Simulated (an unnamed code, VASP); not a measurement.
One calculation of BaO, two programs

File INCAR:

```
SYSTEM = BaO
PREC     = Accurate       ! precision mode
ENCUT    = 520            ! plane-wave cutoff, eV
EDIFF    = 1E-7           ! SCF threshold, eV
ISMEAR   = -1             ! smearing method
SIGMA    = 0.05           ! smearing width, eV
LREAL    = .False.        ! projectors in reciprocal space
LASPH    = .True.         ! aspherical terms in the spheres
NELM     = 80             ! most SCF steps
ALGO     = Normal         ! electronic algorithm
ISIF     = 2              ! what is computed and relaxed
LWAVE    = .False.        ! write WAVECAR
LCHARG   = .False.        ! write CHGCAR
GGA      = PE             ! functional
NBANDS   = 24             ! bands
```

File KPOINTS:

```
Automatic mesh
0
Gamma
  8 8 4
  0 0 0
```

POSCAR

```
BaO
1.0
    3.8186334614      0.0000000000      0.0000000000
   -1.9093167307      3.3070335853      0.0000000000
    0.0000000000      0.0000000000      6.6541991900
Ba O
2 2
Direct
    0.6666666667      0.3333333333      0.7500000000
    0.3333333333      0.6666666667      0.2500000000
    0.0000000000      0.0000000000      0.0000000000
    0.0000000000      0.0000000000      0.5000000000
```

The input input.yaml:

```yaml
crystal:
  lattice:
    - [3.8186334614, 0.0, 0.0]
    - [-1.9093167307, 3.3070335853, 0.0]
    - [0.0, 0.0, 6.65419919]
  atoms:
    - { symbol: Ba, position: [0.6666666667, 0.3333333333, 0.75] }
    - { symbol: Ba, position: [0.3333333333, 0.6666666667, 0.25] }
    - { symbol: O, position: [0.0, 0.0, 0.0] }
    - { symbol: O, position: [0.0, 0.0, 0.5] }
hamiltonian:
  xc: pbe
  pseudopotentials: { kind: paw }
kpoints:
  mp_grid: { grid: [8, 8, 4] }
scf:
  occupations: { method: fermi_dirac, width: 0.05 }
output:
  forces: true
  stress: true
  eigenvalues: true
```

The cell comes from a database or a generator and needn't be the stable form of this composition.

Alike in both runs: task single point; functional PBE; k mesh 8 × 8 × 4; occupations fermi-dirac, width 0.05 eV; no spin polarisation.

```csv
,VASP,unnamed code
version,VASP 6.6.1,unnamed code
potentials or method,"VASP PAW PBE potentials, release 64 (Ba_sv, O)",unnamed-code PAW
plane-wave cutoff (eV),520,420
valence electrons in the cell,32,32
```

```csv
,VASP,unnamed code,unnamed code less VASP
gap on the k mesh at the Fermi level (eV),2.38,2.52,+0.137
least direct gap on the mesh (eV),2.46,2.56,+0.109
pressure (GPa),1.4,-0.3,-1.68
largest component of the traceless stress (GPa),0.11,0.06,-0.058
```

With one functional, cell and mesh, what is left measures potentials, basis and numerics.

Caveats: spin-orbit coupling is left out, which moves the levels of the heavy elements. As with any semilocal functional, this PBE gap is likely too small. A k mesh can miss the band edges.

How long it took:

- unnamed code: 1.9 s of wall time on 2 threads of an Intel Xeon at 2.7 GHz, started by `dft run input.yaml --threads 2 --pin off --max-ram 5120MiB --backend cpu --events-out ev --progress --plain --runs-dir out`.

Each run was timed once on a shared host, so it is rough. A time includes anything else that the run computed. The unnamed code was a development build. These times show the scale of the cost.
